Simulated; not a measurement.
Bulk crystal (Al$_{2}$Pt) after relaxation:

```cif
data_structure
_symmetry_space_group_name_H-M 'Fm-3m'
_symmetry_Int_Tables_number 225
_cell_length_a 5.9464
_cell_length_b 5.9464
_cell_length_c 5.9464
_cell_angle_alpha 90.000
_cell_angle_beta 90.000
_cell_angle_gamma 90.000
_cell_volume 210.26
loop_
_atom_site_label
_atom_site_type_symbol
_atom_site_symmetry_multiplicity
_atom_site_Wyckoff_symbol
_atom_site_fract_x
_atom_site_fract_y
_atom_site_fract_z
_atom_site_occupancy
Al1 Al 8 c 0.25000 0.75000 0.75000 1
Pt1 Pt 4 a 0.00000 0.00000 0.00000 1
```

Miller indices refer to the conventional cell of Fm-3m (No. 225), a = 5.946 Å, b = 5.946 Å, c = 5.946 Å, α = 90.00°, β = 90.00°, γ = 90.00°.

The (111) slab of 8 planes, 8.6 Å thick with 15 Å of vacuum as cut; outer planes Al (top) and Al (bottom).

Level of theory: DFT PBE, scalar-relativistic, plane waves, PAW. Cutoff 420 eV; k points 9×9×1 on the computed 8-atom cell (Γ-centred); Gaussian smearing, width 0.10 eV; no spin polarisation. A dipole correction removes the field between periodic images along c.

The slab isn't stoichiometric (Al3Pt), so its surface energy depends on the chemical potentials; it is given with the excess atoms taken from the elements' standard states. The work function is left out: read from the slab's Fermi level and from the bulk's it differs by over 0.3 eV, so the slab is too thin for it. The slab's inner planes relax by over 3 % too, so it holds no bulk-like region.

Results for the relaxed slab:

| Property | Result |
| --- | --- |
| Surface energy in the limit rich in the excess atoms' elements | 1.78 J/m² |

Relaxation lowers the energy by 0.028 J/m² a face; the largest move is 0.122 Å.

```
plane (bottom to top)  atoms  spacing to next, bulk (Å)  relaxed (Å)  change (%)
                    1     Al                      1.717        1.597        -7.0
                    2     Al                      0.858        0.900        +4.9
                    3     Pt                      0.858        0.776        -9.5
                    4     Al                      1.717        1.791        +4.4
                    5     Al                      0.858        0.776        -9.5
                    6     Pt                      0.858        0.900        +4.9
                    7     Al                      1.717        1.597        -7.0
                    8     Al
```

With no bulk-like middle, the error of these values can't be bounded. Other terminations of this plane can be more stable.

Spin-orbit coupling is left out, which matters for the bands of heavy elements.

The top two spacings change in opposite senses (-7.0 and +4.9 %).

The Al termination leaves every Pt atom with its full shell of Al neighbours, so the broken Al-Pt bonds all belong to Al. The outermost Al keeps only the Pt directly beneath it, and its inward shift shortens that contact even though the next spacing widens. This suggests that the remaining bond strengthens to offset the lost coordination, helped by electron density smoothing at the metallic surface. Pt also shifts away from the subsurface Al towards the inner Al plane. The -9.5 % there exceeds the -7.0 % at the surface only because the bulk spacing is shorter; in absolute terms the outermost contraction is the largest.

Relaxation recovers just 0.028 J/m², so the surface energy comes mainly from the altered bonding and composition, not from strain in the cut geometry. Because the slab has excess Al, 1.78 J/m² is the favourable end of its range, and the value rises as the Al chemical potential falls. Compounds richer in Al than Al2Pt exist, so equilibrium with elemental Al is probably out of reach for this crystal.

Wall times, where recorded: PBE cell relaxation (3 atoms), 6.5 s; PBE single point (2 runs, 3 to 8 atoms), 5.2 to 9.2 s each; PBE relaxation (8 atoms), 30 s. They ran on 2 threads of Intel Xeon Platinum 8259CL (Skylake/Cascade Lake). Launch command: `dft run input.yaml --threads 2 --pin off --max-ram 5632MiB --backend cpu --events-out ev --progress --plain --runs-dir out`. The times give a sense of scale, and aren't a controlled comparison. The hosts were shared, so the times are rough. The program was a development build.
